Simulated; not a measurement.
All numbers below come from DFT PBE, scalar-relativistic, plane waves, PAW. Settings: cutoff 420 eV, Γ-centred meshes spaced at most about 0.3 Å⁻¹, and about 0.25 Å⁻¹ or finer for metals (2π included), Gaussian smearing. Spin is collinear.

These are static total energies at zero pressure.

Two forms of FeNi3 were relaxed alike.

A. (parallel moments up to 2.8 μB) Space group Fm-3m (No. 225), cubic, a = 5.641 Å. Fe has 8 Ni at 2.44 Å and 6 Ni at 2.82 Å; Ni on a site of symmetry m-3m has 8 Ni at 2.44 Å and 6 Fe at 2.82 Å; around Ni on a site of symmetry -43m lie 4 Fe at 2.44 Å, 4 Ni at 2.44 Å and 6 Ni at 2.82 Å.

B. (parallel moments up to 2.9 μB) Space group Pm-3m (No. 221), cubic, a = 3.544 Å. Fe has 12 Ni at 2.51 Å; Ni has 4 Fe at 2.51 Å and 8 Ni at 2.51 Å.

Question: Which form is favoured at zero pressure, and by what margin per atom?

Answer: B is lower, by 114 meV/atom. A has the BiF3 (D0_3) type, space group Fm-3m (No. 225), 11.2 Å³/atom and no gap on its mesh; B has the Cu3Au (L1_2) type, space group Pm-3m (No. 221), 11.1 Å³/atom and no gap. Counting all near atoms (those within 1.25 times the shortest distance at each site; a plus sign parts nearer from farther groups), A has Fe 8+6, Ni 8+6 and B has Fe 12, Ni 12. Origin: A, invented, matching a Materials Project cell; B, reached from a cell as deposited in COD, among other starts. Checks on B: no imaginary mode at Γ (other wave vectors untested).

The magnetic state reached may not be the lowest. Cells relaxed within their symmetry can be saddle points. Some structure types and database cells were kept out of the candidates from the start, so a known form may be missing.
